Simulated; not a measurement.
YOF: the gap under strain, fitted and tested

Plane-wave DFT, PBEsol, scalar-relativistic PAW potentials, cutoff 420 eV, no spin-orbit coupling; no spin polarisation. YOF in space group P4/nmm, which needn't be the usual phase of this composition. Biaxial strain in the a-b plane; c and atoms relaxed (conventional cell); Kohn–Sham gaps sought over the whole zone.

| strain (%) | space group | gap (eV) |
| --- | --- | --- |
| -3.0 | P4/nmm | 5.074 |
| -2.0 | P4/nmm | 5.125 |
| -1.0 | P4/nmm | 5.091 |
| +0.0 | P4/nmm | 5.029 |
| +1.0 | P4/nmm | 4.952 |
| +2.0 | P4/nmm | ? |
| +3.0 | P4/nmm | 4.776 |

Problem. Fit the given gaps and predict the missing one.

Solution. Next to zero the slopes are -62 meV per % on the compressed side and -77 on the stretched side. No break shows at zero, so all given rows go into a parabola: E_g = 5.037 -0.0543 ε -0.01185 ε² eV (ε in %; scatter 17 meV). At +2.0 % this gives 4.881 eV; the run gave 4.866 eV, 15 meV away. The fit is poor: the slope drops sharply near -2.0 %, the mark of another band or valley taking over an edge, which one smooth curve can't follow.

Cost: about 2.6 core-minutes for the runs cited, on Intel Xeon Processor @ 2.70GHz (shared hosts).